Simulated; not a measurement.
## Zone-centre phonons of CaGaSi: input and output

Level of theory: DFT PBEsol, scalar-relativistic, plane waves, PAW.

Launched with:
```bash
dft run input.yaml --threads 1 --pin off --max-ram 3072MiB --backend cpu --events-out ev --progress --plain --runs-dir out
```

Input (bare energies are in eV):
```yaml
crystal:
  lattice:
    - [4.1055795331, 0.0, 0.0]
    - [-2.0527897666, 3.5555361729, 0.0]
    - [0.0, 0.0, 4.2862023592]
  atoms:
    - { symbol: Ca, position: [0.6666666667, 0.3333333333, 0.0] }
    - { symbol: Ga, position: [0.0, 0.0, 0.5] }
    - { symbol: Si, position: [0.3333333333, 0.6666666667, 0.5] }
basis:
  ecutwfc: 420
kpoints:
  mp_grid: { grid: [12, 12, 10] }
hamiltonian:
  xc: pbesol
scf:
  occupations: { method: fermi_dirac, width: 0.15 }
output:
  eigenvalues: true
phonons:
  method: dfpt
  eigenvectors: true
```

Results section of the output:
```
--- Phonons (Γ-DFPT): 6 representative perturbations + reference, on 258 of 1440 k-points (Σ response iterations 18) ---
  k mesh reduced under 4 symmetry operations, with k and −k counted as one. Each operation leaves every solved displacement unchanged or reverses it
  ASR residual: 3.524e-4 → 0.000e0 eV/Å²; symmetrization residual: 8.350e-6 eV/Å²
  ASR residual per site (eV/Å²): 3.52e-4 2.66e-5 3.38e-5
  Γ frequencies (cm⁻¹): 0.00 0.00 0.00 34.65 175.66 175.66 207.89 385.56 385.56
  non-analytic LO–TO correction: not included (Born effective charges unavailable; polar crystals: no LO–TO splitting at Γ)
```

It took 5.7 min on 1 thread of Arm Neoverse N1, on a shared host, peak memory 1.1 GiB.

In a metal, frequencies and elastic constants depend on the k mesh and the smearing, soft modes and shear constants most.